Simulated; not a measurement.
PbO (Litharge): the effect of functional

The system is PbO (Litharge).

```
Pb O
1.0
     3.99000    0.00000    0.00000
     0.00000    3.99000    0.00000
     0.00000    0.00000    5.01000
Pb O
2 2
Cartesian
  1.9950 0.0000 3.8076
  0.0000 1.9950 1.2024
  1.9950 1.9950 0.0000
  0.0000 0.0000 0.0000
```

Alike in all runs:

```yaml
Program: an electronic-structure code
Task: band structure
Potentials_or_basis: all-electron LAPW, scalar-relativistic
Cutoff: 294 eV (chosen from the basis error)
Basis_error_allowed: 0.002 eV/atom
k_mesh: 7 × 7 × 6
Occupations: fermi-dirac, width 0.05 eV
Spin: no spin polarisation
```

Task: One run gave: gap on the mesh 1.36 eV; pressure -0.9 GPa; largest force 0.33 eV/Å. Which functional did it use?
A. r2SCAN
B. PBEsol
C. LDA

Result: B.

```tsv
functional	gap on the mesh (eV)	pressure (GPa)	largest force (eV/Å)
LDA	1.38	-3.6	0.60
PBEsol	1.36	-0.9	0.33
r2SCAN	1.71	-0.3	0.40
```

Caveats: spin-orbit coupling is left out, which as a rule narrows the gap of such compounds by several tenths of an eV; the mesh misses the band edges, which the band path finds closer together.

The runs don't all hold the same shells in valence.

Wall-clock times with 4 atoms in the input: LDA band structure, 33 s; PBEsol band structure, 34 s; r2SCAN band structure, 35 s. They ran on 2 threads of Arm Neoverse V2. This isn't a like-for-like benchmark. The hosts were shared with other jobs. The program was a development build.
